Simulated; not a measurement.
**YAs: what symmetry allows forces and stress to be**

```xyz
2
Lattice="0.0224 2.9646 2.7043 2.7364 -0.0098 2.7364 2.7043 2.9646 0.0224" Properties=species:S:1:pos:R:3 pbc="T T T"
Y    -0.0344   -0.0314   -0.0344
As    2.7659    2.9911    2.7659
```

All numbers below come from DFT PBE, scalar-relativistic, plane waves, PAW.

Plane waves to 420 eV, a k mesh through Γ of 12×12×12 on the computed 2-atom cell and Gaussian smearing (0.10 eV); no spin polarisation.

This distorted cell has space group Cm, with 2 operations.

Without a calculation: in which directions can each atom feel a force?

A force must be left unchanged by every operation that keeps its atom in place, so it lies in the space that those operations leave fixed. Atoms that the group maps onto each other feel forces of one size.
```
atom site symmetry operations at the site equivalent to atom allowed force (Cartesian)
  Y1              m                       2                   1  in the plane normal to (-0.71, 0.00, 0.71)
 As2              m                       2                   2  in the plane normal to (-0.71, 0.00, 0.71)
```

That leaves 4 independent force components of 6, tied by 2 conditions that the forces sum to zero, so 2 remain. A relaxation in this cell that keeps the symmetry moves the atoms in these directions alone.

And the stress tensor?

It must be invariant under the point group, which leaves 4 independent components: xx = zz, yz = xy.

Do the computed values obey this?

Yes. Forces (eV/Å):
```
Y1   0.749  0.156  0.749
As2 -0.749 -0.156 -0.749
```

Stress (GPa, compression positive, xx yy zz yz xz xy): 22.02 0.44 22.02 -0.14 -1.20 -0.14. The program imposes the same operations on density, forces and stress, so this confirms the analysis and is no independent test of the calculation.

Time and hardware: the PBE single point behind this (2 atoms in its input) took 44 s (wall time) on one thread (processor not recorded). The program was a development build.
